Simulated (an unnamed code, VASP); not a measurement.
This is a calculation of HfS for the unnamed code.

File input.yaml:

```yaml
crystal:
  lattice:
    - [3.3851959966, 0.0, 0.0]
    - [-1.6925979983, 2.9316657298, 0.0]
    - [0.0, 0.0, 3.42923596]
  atoms:
    - { symbol: Hf, position: [0.0, 0.0, 0.0] }
    - { symbol: S, position: [0.6666666667, 0.3333333333, 0.5] }
hamiltonian:
  xc: pbe
  pseudopotentials: { kind: paw }
kpoints:
  mp_grid: { grid: [9, 9, 8] }
scf:
  occupations: { method: fermi_dirac, width: 0.05 }
output:
  forces: true
  stress: true
  eigenvalues: true
```

Potentials or basis: unnamed-code PAW.

Run with:

```sh
$ dft run input.yaml --threads 2 --pin off --max-ram 5120MiB --backend cpu --events-out ev --progress --plain --runs-dir out
```

Set up the same calculation for VASP 6.6.1. Potentials there: VASP PAW PBE potentials, release 64 (Hf_pv, S).

As run (the cutoff follows the program's own potentials):

File INCAR:

```
PREC     = Accurate       # precision mode
ENCUT    = 520            # plane-wave cutoff, eV
EDIFF    = 1E-7           # SCF threshold, eV
ISMEAR   = -1             # smearing method
SIGMA    = 0.05           # smearing width, eV
LREAL    = F              # projectors in reciprocal space
LASPH    = T              # aspherical terms in the spheres
NELM     = 60             # most SCF steps
ALGO     = Normal         # electronic algorithm
ISIF     = 2              # what is computed and relaxed
LWAVE    = F              # write WAVECAR
LCHARG   = F              # write CHGCAR
GGA      = PE             # functional
NBANDS   = 15             # bands
```

Contents of KPOINTS:

```
regular mesh
0
Gamma
  9 9 8
```

Contents of POSCAR:

```
HfS
1.0
    3.3851959966      0.0000000000      0.0000000000
   -1.6925979983      2.9316657298      0.0000000000
    0.0000000000      0.0000000000      3.4292359600
Hf S
1 1
Direct
    0.0000000000      0.0000000000      0.0000000000
    0.6666666667      0.3333333333      0.5000000000
```

Potentials or basis: VASP PAW PBE potentials, release 64 (Hf_pv, S).

The run is started by

```console
$ cat potpaw_PBE.64/Hf_pv/POTCAR potpaw_PBE.64/S/POTCAR > POTCAR
$ mpirun -np 1 vasp_std > vasp.out
```

Both were run:

|  | VASP | unnamed code | unnamed code less VASP |
| --- | --- | --- | --- |
| gap on the k mesh at the Fermi level (eV) | none | none | - |
| pressure (GPa) | 1.5 | 2.2 | +0.71 |
| largest component of the traceless stress (GPa) | 0.39 | 0.47 | +0.083 |

A gap of «none» marks a metal or a gap that the smearing closes. The two sets of potentials don't hold the same shells in valence.

The runs have no spin-orbit coupling, so splittings on Hf are missing.

Run times:

|  | unnamed code | VASP |
| --- | --- | --- |
| wall time | 1.6 s | not given |
| run on | 2 threads | 1 core |
| processor | AMD EPYC 7B13 (Zen 3) | AMD EPYC 9R45 (Zen 5) |
| launch command | `dft run input.yaml --threads 2 --pin off --max-ram 5120MiB --backend cpu --events-out ev --progress --plain --runs-dir out` | `mpirun -np 1 vasp_std > vasp.out` |

Each run was timed once on a host shared with other jobs, which can slow it. A run may also have computed things that aren't shown. The unnamed code was a development build. These times show the scale of the cost.
